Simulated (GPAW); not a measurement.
Pt:

```xyz
1
Lattice="-1.5842 1.5842 1.5842 1.5842 -1.5842 1.5842 1.5842 1.5842 -1.5842" Properties=species:S:1:pos:R:3 pbc="T T T"
Pt    0.0000    0.0000    0.0000
```

This isn't the form of Pt at room conditions, which is fcc.

* Program: GPAW 26.7.0
* Task: relaxation of cell and atoms
* Functional: PBEsol
* Dispersion: D3(BJ)
* Potentials or basis: PAW data sets generated in the run's folder for this functional
* Cutoff: 600 eV
* Basis: pw
* k mesh: 12 × 12 × 12
* Occupations: fermi-dirac, width 0.05 eV
* Spin: no spin polarisation

At the start: pressure -18.7 GPa; volume 15.90 Å³/atom.

Q: How do energy, volume and symmetry change on relaxing?

A: Over 3 steps the energy falls by 73.8 meV/atom and the volume is 14.75 Å³/atom (-7.3 %); space group Im-3m (No. 229, to 0.05 Å).

The path:
```tsv
step	energy change (eV)	largest force (eV/Å)	pressure (GPa)	volume (Å³)
1	0.0000	0.0000	-18.71	15.90
2	-0.0736	0.0000	1.11	14.69
3	-0.0738	0.0000	-0.14	14.75
```

Final structure:
```yaml
crystal:
  lattice:
    - [-1.54488, 1.54488, 1.54488]
    - [1.54488, -1.54488, 1.54488]
    - [1.54488, 1.54488, -1.54488]
  atoms:
    - { symbol: Pt, position: [0.00000, 0.00000, 0.00000] }
```

Caveat: the real-space grid changes only in steps as the cell moves; pairwise dispersion overbinds metals, which lowers pressure and volume.

The PBEsol+D3(BJ) cell relaxation behind this took 14 s of wall time on one thread of AMD EPYC 9R45 (Zen 5). The host was shared with other jobs.
